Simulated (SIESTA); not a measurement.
# HgTe (Coloradoite) (F-43m) in SIESTA: notebook, part 2 of 2

SIESTA 5.4.2. The steps go on from the part before.

## (3) Band structure, vdW-DF-C09

Input file run.py:

```python
from ase import Atoms
from ase.calculators.siesta import Siesta
from ase.units import Ry, GPa

atoms = Atoms(
    ['Hg', 'Te'],
    cell=[
        [0.0, 3.2145, 3.2145],
        [3.2145, 0.0, 3.2145],
        [3.2145, 3.2145, 0.0],
    ],
    scaled_positions=[
        [0.0, 0.0, 0.0],
        [0.75, 0.75, 0.75],
    ],
    pbc=True,
)

fdf = {
    'SCFMustConverge': False,
    'OccupationFunction': 'FD',
    'ElectronicTemperature': '0.05 eV',
    'MaxSCFIterations': '120',
    'SCF.Mixer.Method': 'Pulay',
    'SCF.Mixer.Weight': '0.25',
    'SCF.Mixer.History': '8',
    'SCF.DM.Tolerance': '5.0e-05',
    'SCF.H.Tolerance': '1.0e-03 eV',
    'WriteForces': 'true',
    'Charge.Mulliken': 'end',
    'BandLinesScale': 'ReciprocalLatticeVectors',
    'BandLines': ['  1    0.000000   0.000000   0.000000  \\Gamma', ' 12    0.500000   0.000000   0.500000  X', '  6    0.500000   0.250000   0.750000  W', '  4    0.375000   0.375000   0.750000  K', ' 13    0.000000   0.000000   0.000000  \\Gamma', ' 11    0.500000   0.500000   0.500000  L', '  8    0.625000   0.250000   0.625000  U', '  4    0.500000   0.250000   0.750000  W', '  9    0.500000   0.500000   0.500000  L', '  8    0.375000   0.375000   0.750000  K', '  1    0.625000   0.250000   0.625000  U', '  4    0.500000   0.000000   0.500000  X'],
}
calc = Siesta(
    label="HgTe",
    command="siesta < PREFIX.fdf > PREFIX.out",
    pseudo_path="pseudos",
    pseudo_qualifier="",
    xc=('VDW', 'C09'),
    basis_set="DZP",
    mesh_cutoff=800 * Ry,
    energy_shift=0.002 * Ry,
    kpts=[7, 7, 7],
    spin="non-polarized",
    fdf_arguments=fdf,
)
atoms.calc = calc

print(f"energy = {atoms.get_potential_energy():.6f} eV")
free = atoms.get_potential_energy(force_consistent=True)
print(f"free energy = {free:.6f} eV")
print("forces (eV/A):")
print(atoms.get_forces(apply_constraint=False).round(6))
print("stress (GPa, Voigt order, tension positive):", (atoms.get_stress() / GPa).round(4))
```

Potentials or basis: PseudoDojo 0.4 standard (PBE files), DZP (energy shift 0.002 Ry).

Launch:

```console
$ python run.py
```

The program printed:

```text
Job completed
energy = -7383.875148 eV
free energy = -7383.875858 eV
forces (eV/A):
[[ 2.e-06  2.e-06  2.e-06]
 [-2.e-06 -2.e-06 -2.e-06]]
stress (GPa, Voigt order, tension positive): [-3.4374e+00 -3.4374e+00 -3.4374e+00 -1.9000e-03 -1.9000e-03 -1.9000e-03]
```

HgTe.fdf:

```text
SystemName	HgTe
SystemLabel	HgTe

%block BandLines
  1    0.000000   0.000000   0.000000  \Gamma
 12    0.500000   0.000000   0.500000  X
  6    0.500000   0.250000   0.750000  W
  4    0.375000   0.375000   0.750000  K
 13    0.000000   0.000000   0.000000  \Gamma
 11    0.500000   0.500000   0.500000  L
  8    0.625000   0.250000   0.625000  U
  4    0.500000   0.250000   0.750000  W
  9    0.500000   0.500000   0.500000  L
  8    0.375000   0.375000   0.750000  K
  1    0.625000   0.250000   0.625000  U
  4    0.500000   0.000000   0.500000  X
%endblock BandLines
BandLinesScale	ReciprocalLatticeVectors
Charge.Mulliken	end
ElectronicTemperature	0.05 eV
MaxSCFIterations	120
OccupationFunction	FD
SCF.DM.Tolerance	5.0e-05
SCF.H.Tolerance	1.0e-03 eV
SCF.Mixer.History	8
SCF.Mixer.Method	Pulay
SCF.Mixer.Weight	0.25
SCFMustConverge	False
WriteForces	true

Spin	non-polarized
XC.functional	VDW
XC.authors	C09

MeshCutoff	10884.554409746897	eV
PAO.EnergyShift	0.027211386024367245	eV

NumberOfSpecies	2
NumberOfAtoms	2
%block ChemicalSpecieslabel
    1 80 Hg.1 Hg.1.psml
    2 52 Te.2 Te.2.psml
%endblock ChemicalSpecieslabel

%block PAO.BasisSizes
    Hg.1	DZP
    Te.2	DZP
%endblock PAO.BasisSizes

LatticeConstant	1.0 Ang
%block LatticeVectors
    0.0 3.2145 3.2145
    3.2145 0.0 3.2145
    3.2145 3.2145 0.0
%endblock LatticeVectors
AtomicCoordinatesFormat	Ang
%block AtomicCoordinatesAndAtomicSpecies
    0.0 0.0 0.0 1
    4.82175 4.82175 4.82175 2
%endblock AtomicCoordinatesAndAtomicSpecies
%block DM.InitSpin
%endblock DM.InitSpin

#KPoint grid
%block kgrid_Monkhorst_Pack
     7       0       0  0.0
     0       7       0  0.0
     0       0       7  0.0
%endblock kgrid_Monkhorst_Pack
```

HgTe.out:

```text
Version         : 5.4.2

[... 6 lines left out ...]
 NOTE: Please see the manual for full details and compatibility measures.

reinit: Reading from standard input
reinit: Dumping input in INPUT_TMP.63356
************************** Dump of input data file ****************************
SystemName	HgTe
SystemLabel	HgTe
%block BandLines
  1    0.000000   0.000000   0.000000  \Gamma
[... 820 lines left out ...]
Atom  Qatom  Qorb
               5s      5s      5py     5pz     5px     5py     5pz     5px
               4dxy    4dyz    4dz2    4dxz    4dx2-y2 5dxy    5dyz    5dz2
               5dxz    5dx2-y2
   2 16.360   1.782   0.050   1.342   1.342   1.342   0.060   0.060   0.060
              1.999   1.999   2.000   1.999   2.000   0.069   0.069   0.058

              0.069   0.058

mulliken: Qtot =       36.000

Mulliken Atomic Populations:
Atom #   charge [q] valence [e]  Species
     1     0.360154   19.639846  Hg.1
     2    -0.360154   16.360154  Te.2
 Total    -0.000000

Job completed
```

Results:

```
Free energy            : -7383.8759 eV
Pressure               : 3.4 GPa
Band gap on the k mesh : none (metal or under the smearing width)
```

Levels at the corners of the path, in eV from the Fermi level:
```csv
point,band 15,band 16,band 17,band 18,band 19,band 20,band 21,band 22
Γ,-7.34,-0.31,-0.04,-0.04,-0.04,4.47,4.47,4.47
X,-6.83,-5.40,-2.34,-2.34,2.16,2.45,8.61,9.52
W,-6.67,-5.46,-2.76,-2.66,3.47,4.67,5.69,6.40
K,-6.73,-5.43,-3.03,-1.95,2.48,4.15,7.40,7.50
Γ,-7.34,-0.31,-0.04,-0.04,-0.04,4.47,4.47,4.47
L,-6.97,-5.52,-1.03,-1.03,0.91,5.24,5.24,8.03
U,-6.73,-5.43,-3.03,-1.95,2.48,4.15,7.40,7.50
W,-6.67,-5.46,-2.76,-2.66,3.47,4.67,5.69,6.40
L,-6.97,-5.52,-1.03,-1.03,0.91,5.24,5.24,8.03
K,-6.73,-5.43,-3.03,-1.95,2.48,4.15,7.40,7.50
U,-6.73,-5.43,-3.03,-1.95,2.48,4.15,7.40,7.50
X,-6.83,-5.40,-2.34,-2.34,2.16,2.45,8.61,9.52
```

Caveat: semicore shells carry a single zeta, which can move pressures by several GPa and volumes by a few percent; the valence orbitals were made in a potential fitted to the semicore shell under them, which widens gaps by tenths of an eV or more; the potentials were made for another functional, which shifts forces and pressure; spin-orbit coupling is left out, which moves the levels of the heavy elements; the basis of atomic orbitals isn't converged, which shifts pressures, moduli and gaps.

## (4) Equation of state, RGE2

Input file run.py:

```python
from ase import Atoms
from ase.calculators.siesta import Siesta
from ase.units import Ry, GPa
from ase.eos import EquationOfState

atoms = Atoms(
    ['Hg', 'Te'],
    cell=[
        [0.0, 3.2145, 3.2145],
        [3.2145, 0.0, 3.2145],
        [3.2145, 3.2145, 0.0],
    ],
    scaled_positions=[
        [0.0, 0.0, 0.0],
        [0.75, 0.75, 0.75],
    ],
    pbc=True,
)

fdf = {
    'SCFMustConverge': False,
    'XC.Mix': ['2', 'GGA LIBXC-00-GGA_X_RGE2 1.0 0.0', 'GGA LIBXC-00-GGA_C_RGE2 0.0 1.0'],
    'OccupationFunction': 'FD',
    'ElectronicTemperature': '0.05 eV',
    'MaxSCFIterations': '120',
    'SCF.Mixer.Method': 'Pulay',
    'SCF.Mixer.Weight': '0.25',
    'SCF.Mixer.History': '8',
    'SCF.DM.Tolerance': '5.0e-05',
    'SCF.H.Tolerance': '1.0e-03 eV',
    'WriteForces': 'true',
    'Charge.Mulliken': 'end',
}
calc = Siesta(
    label="HgTe",
    command="siesta < PREFIX.fdf > PREFIX.out",
    pseudo_path="pseudos",
    pseudo_qualifier="",
    xc=('GGA', 'PBE'),
    basis_set="DZP",
    mesh_cutoff=800 * Ry,
    energy_shift=0.002 * Ry,
    kpts=[7, 7, 7],
    spin="non-polarized",
    fdf_arguments=fdf,
)
atoms.calc = calc

cell0 = atoms.cell.copy()
volumes, energies = [], []
for x in [0.94, 0.96, 0.98, 1.0, 1.02, 1.04, 1.06]:
    atoms.set_cell(cell0 * x ** (1 / 3), scale_atoms=True)
    volumes.append(atoms.get_volume() / len(atoms))
    energies.append(atoms.get_potential_energy(force_consistent=True) / len(atoms))
    print(f"V = {volumes[-1]:.5f} A^3/atom   F = {energies[-1]:.6f} eV/atom", flush=True)
v0, e0, b0 = EquationOfState(volumes, energies, eos="birchmurnaghan").fit()
print(f"v0 = {v0:.4f} A^3/atom, e0 = {e0:.5f} eV/atom, B0 = {b0 / GPa:.1f} GPa")
```

Launch:

```console
$ python run.py
```

The run converged. Its results:

```yaml
Equilibrium_volume: "36.02 Å³/atom (rough: see the caveat)"
Bulk_modulus: 45 GPa (rough)
```

Energy against volume, from the lowest point:
```
volume (Å³/atom)  energy (meV/atom)
          31.223             107.36
          31.887              76.32
          32.551              51.59
          33.215              31.93
          33.880              16.75
          34.544               6.07
          35.208               0.00
```

Caveat: the minimum lies near or beyond the end of the volumes run; semicore shells carry a single zeta, which can move pressures by several GPa and volumes by a few percent; the valence orbitals were made in a potential fitted to the semicore shell under them, which widens gaps by tenths of an eV or more; the potentials were made for another functional, which shifts forces and pressure; the basis of atomic orbitals isn't converged, which shifts pressures, moduli and gaps.

## (5) Band structure, RGE2

Input file HgTe.fdf:

```
SystemName                      Coloradoite
SystemLabel                     HgTe
NumberOfSpecies                 2
NumberOfAtoms                   2
%block ChemicalSpeciesLabel
  1  80 Hg
  2  52 Te
%endblock ChemicalSpeciesLabel

LatticeConstant                 1.0 Ang
%block LatticeVectors
     0.0000000000     3.2145000000     3.2145000000
     3.2145000000     0.0000000000     3.2145000000
     3.2145000000     3.2145000000     0.0000000000
%endblock LatticeVectors
AtomicCoordinatesFormat         Fractional
%block AtomicCoordinatesAndAtomicSpecies
     0.0000000000     0.0000000000     0.0000000000  1  Hg
     0.7500000000     0.7500000000     0.7500000000  2  Te
%endblock AtomicCoordinatesAndAtomicSpecies

%block kgrid.MonkhorstPack
    7   0   0  0.0
    0   7   0  0.0
    0   0   7  0.0
%endblock kgrid.MonkhorstPack
%block XC.Mix
  2
  GGA LIBXC-00-GGA_X_RGE2 1.0 0.0
  GGA LIBXC-00-GGA_C_RGE2 0.0 1.0
%endblock XC.Mix
PAO.BasisSize                   DZP
PAO.EnergyShift                 0.002 Ry
Mesh.Cutoff                     800 Ry
OccupationFunction              FD
ElectronicTemperature           0.05 eV
MaxSCFIterations                120
SCF.MustConverge                false
SCF.Mixer.Method                Pulay
SCF.Mixer.Weight                0.25
SCF.Mixer.History               8
SCF.DM.Tolerance                5.0e-05
SCF.H.Tolerance                 1.0e-03 eV
WriteForces                     true
Charge.Mulliken                 end
Charge.Hirshfeld                end
Charge.Voronoi                  end
SaveRho                         true
SaveElectrostaticPotential      true
BandLinesScale                  ReciprocalLatticeVectors
%block BandLines
    1    0.000000   0.000000   0.000000  \Gamma
   12    0.500000   0.000000   0.500000  X
    6    0.500000   0.250000   0.750000  W
    4    0.375000   0.375000   0.750000  K
   13    0.000000   0.000000   0.000000  \Gamma
   11    0.500000   0.500000   0.500000  L
    8    0.625000   0.250000   0.625000  U
    4    0.500000   0.250000   0.750000  W
    9    0.500000   0.500000   0.500000  L
    8    0.375000   0.375000   0.750000  K
    1    0.625000   0.250000   0.625000  U
    4    0.500000   0.000000   0.500000  X
%endblock BandLines
```

Launch:

```console
$ siesta HgTe.fdf > HgTe.out 2>&1
```

It converged, with:

```
Free energy            : -7373.8047 eV
Pressure               : 4.2 GPa
Band gap on the k mesh : none (metal or under the smearing width)
Hirshfeld charges      : Hg +0.64; Te -0.64 e
Voronoi charges        : Hg +0.48; Te -0.48 e
```

Levels at the corners of the path, in eV from the Fermi level:
```
point  band 15  band 16  band 17  band 18  band 19  band 20  band 21  band 22
    Γ    -7.33    -0.22    -0.04    -0.04    -0.04     4.48     4.48     4.48
    X    -6.80    -5.40    -2.34    -2.34     2.23     2.53     8.74     9.59
    W    -6.64    -5.46    -2.75    -2.66     3.51     4.73     5.75     6.47
    K    -6.71    -5.43    -3.02    -1.95     2.55     4.21     7.49     7.53
    Γ    -7.33    -0.22    -0.04    -0.04    -0.04     4.48     4.48     4.48
    L    -6.95    -5.52    -1.03    -1.03     0.98     5.27     5.27     8.15
    U    -6.71    -5.43    -3.02    -1.95     2.55     4.21     7.49     7.53
    W    -6.64    -5.46    -2.75    -2.66     3.51     4.73     5.75     6.47
    L    -6.95    -5.52    -1.03    -1.03     0.98     5.27     5.27     8.15
    K    -6.71    -5.43    -3.02    -1.95     2.55     4.21     7.49     7.53
    U    -6.71    -5.43    -3.02    -1.95     2.55     4.21     7.49     7.53
    X    -6.80    -5.40    -2.34    -2.34     2.23     2.53     8.74     9.59
```

Caveat: Mulliken charges of long-ranged orbitals can have an unphysical sign; semicore shells carry a single zeta, which can move pressures by several GPa and volumes by a few percent; the valence orbitals were made in a potential fitted to the semicore shell under them, which widens gaps by tenths of an eV or more; the potentials were made for another functional, which shifts forces and pressure; spin-orbit coupling is left out, which moves the levels of the heavy elements; the basis of atomic orbitals isn't converged, which shifts pressures, moduli and gaps.

## (6) Equation of state, vdW-DF2

run.py, as its differences from that of step 4:

```diff
@@ -21,3 +21,2 @@
     'SCFMustConverge': False,
-    'XC.Mix': ['2', 'GGA LIBXC-00-GGA_X_RGE2 1.0 0.0', 'GGA LIBXC-00-GGA_C_RGE2 0.0 1.0'],
     'OccupationFunction': 'FD',
@@ -38,3 +37,3 @@
     pseudo_qualifier="",
-    xc=('GGA', 'PBE'),
+    xc=('VDW', 'LMKLL'),
     basis_set="DZP",
```

Potentials or basis: PseudoDojo 0.4 standard (PBE files), DZP (energy shift 0.002 Ry).

Launch:

```console
$ python run.py
```

It converged, with:

* Equilibrium volume: outside the volumes run

Energy against volume, from the lowest point:
| volume (Å³/atom) | energy (meV/atom) |
| --- | --- |
| 31.223 | 267.62 |
| 31.887 | 206.61 |
| 32.551 | 153.43 |
| 33.215 | 106.69 |
| 33.880 | 65.61 |
| 34.544 | 30.31 |
| 35.208 | 0.00 |

Caveat: semicore shells carry a single zeta, which can move pressures by several GPa and volumes by a few percent; the valence orbitals were made in a potential fitted to the semicore shell under them, which widens gaps by tenths of an eV or more; the potentials were made for another functional, which shifts forces and pressure; the basis of atomic orbitals isn't converged, which shifts pressures, moduli and gaps.

## (7) The runs side by side

```tsv
task	level	gap on the mesh (eV)	pressure (GPa)
band structure	APBE	none	6.9
band structure	vdW-DF-C09	none	3.4
equation of state	RGE2	-	-
band structure	RGE2	none	4.2
equation of state	vdW-DF2	-	-
```

Alike in all rows: potentials or basis PseudoDojo 0.4 standard (PBE files), DZP (energy shift 0.002 Ry); no spin polarisation; cell as given; k mesh 7 × 7 × 7; smearing fermi-dirac 0.05 eV; grid cutoff 800 Ry; energy shift 0.002 Ry.

Caveats: semicore shells carry a single zeta, which can move pressures by several GPa and volumes by a few percent; the valence orbitals were made in a potential fitted to the semicore shell under them, which widens gaps by tenths of an eV or more; the potentials were made for another functional, which shifts forces and pressure; the basis of atomic orbitals isn't converged, which shifts pressures, moduli and gaps; spin-orbit coupling is left out, which moves the levels of the heavy elements (some runs); the minimum lies near or beyond the end of the volumes run (some runs).

Total energies depend on the potentials used, so only differences within one code and one set of settings carry meaning.
